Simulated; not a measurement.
# Te2Pd (Merenskyite): further runs on the relaxed cell

An exercise on one series of results from a longer session: the logs are not shown, and one member is left open.

The COD entry's cell or inner coordinates are ideal or old and differ from later refinements, so a difference from it is no clean test against experiment.

Computed with an electronic-structure code (DFT PBEsol, scalar-relativistic, plane waves, PAW, unless a step's input says otherwise).

### The starting structure

It takes space group P-3m1 (No. 164, trigonal). Conventional cell: a = 4.040 Å, b = 4.040 Å, c = 5.067 Å, α = 90.00°, β = 90.00°, γ = 120.00°. Te (site symmetry 3m) is surrounded by 3 Pd at 2.70 Å. Pd (site symmetry -3m) is surrounded by 6 Te at 2.70 Å.

As a file:

```cif
data_structure
_symmetry_space_group_name_H-M 'P 1'
_symmetry_Int_Tables_number 1
_cell_length_a 4.0398
_cell_length_b 4.0398
_cell_length_c 5.0673
_cell_angle_alpha 90.000
_cell_angle_beta 90.000
_cell_angle_gamma 120.000
_cell_volume 71.62
loop_
_atom_site_label
_atom_site_type_symbol
_atom_site_fract_x
_atom_site_fract_y
_atom_site_fract_z
_atom_site_occupancy
Te1 Te 0.33333 0.66667 0.26736 1
Te2 Te 0.66667 0.33333 0.73264 1
Pd1 Pd 0.00000 0.00000 0.00000 1
```

This cell was relaxed beforehand with the same method: volume 23.87 Å³/atom, gap on the mesh none (metal).

The first run:

Input file input.yaml:

```yaml
crystal:
  lattice:
    - [3.99902534, 0.0, 0.0]
    - [-1.99951267, 3.4632575348, 0.0]
    - [0.0, 0.0, 5.0160836476]
  atoms:
    - { symbol: Te, position: [0.3333333333, 0.6666666667, 0.2673642401] }
    - { symbol: Te, position: [0.6666666667, 0.3333333333, 0.7326357599] }
    - { symbol: Pd, position: [0.0, 0.0, 0.0] }
basis:
  ecutwfc: 420
kpoints:
  mp_grid: { grid: [12, 12, 8] }
hamiltonian:
  xc: pbesol
scf:
  occupations: { method: gaussian, width: 0.1 }
output:
  forces: true
  stress: true
  eigenvalues: true
relax:
  adjacent_minimum: "off"
  f_tol: 0.01
  max_steps: 30
  cell: { stress_tol: 0.1, fix: [volume] }
```

Command:

```console
> dft run input.yaml --threads 2 --pin off --max-ram 5120MiB --backend cpu --events-out ev --progress --plain --runs-dir out
```

Among the steps run: The cell scaled to 0.97 of its volume; Point at V/V0 = 1.03; Volume × 0.94; Point at V/V0 = 1.06; Point at V/V0 = 0.91; The cell scaled to 1.10 of its volume; Volume × 0.88.

One of the session's tables, all rows but one given; the rest of the session is left out.

It belongs to the step «Equation of state». 

```
volume (Å³/atom)  energy above the lowest point (meV/atom)  pressure (GPa)
          21.008                                     103.0           13.45
          21.725                                      53.3            8.95
          22.441                                         ?               ?
          23.157                                       5.1            2.34
          23.873                                       0.0            0.00
          24.589                                       4.2           -1.79
          25.306                                      15.5           -3.17
          26.261                                      37.2           -4.02
```

Q: Estimate the row for volume (Å³/atom) = 22.441 from the others.

Worked estimate for «energy above the lowest point (meV/atom)». A straight line through the neighbours (21.725, 53.3) and (23.157, 5.1) gives 53.3 + (5.1 − 53.3) × (22.441 − 21.725) / (23.157 − 21.725) = 29.2; a parabola fitted to 4 rows on both sides gives 21.8.

**Answer.** energy above the lowest point (meV/atom): 21.8; pressure (GPa): 5.29. In «energy above the lowest point (meV/atom)» the line misses by +7.4 and the parabola by 0.0.

Wall times with 3 atoms in the input, where recorded: PBEsol fixed-volume relaxation (7 runs), 22 to 33 s each; PBEsol cell relaxation, 32 s. They ran on 2 threads of Arm Neoverse V2. This isn't a like-for-like benchmark. The hosts were shared, so the times are rough. The program was a development build.
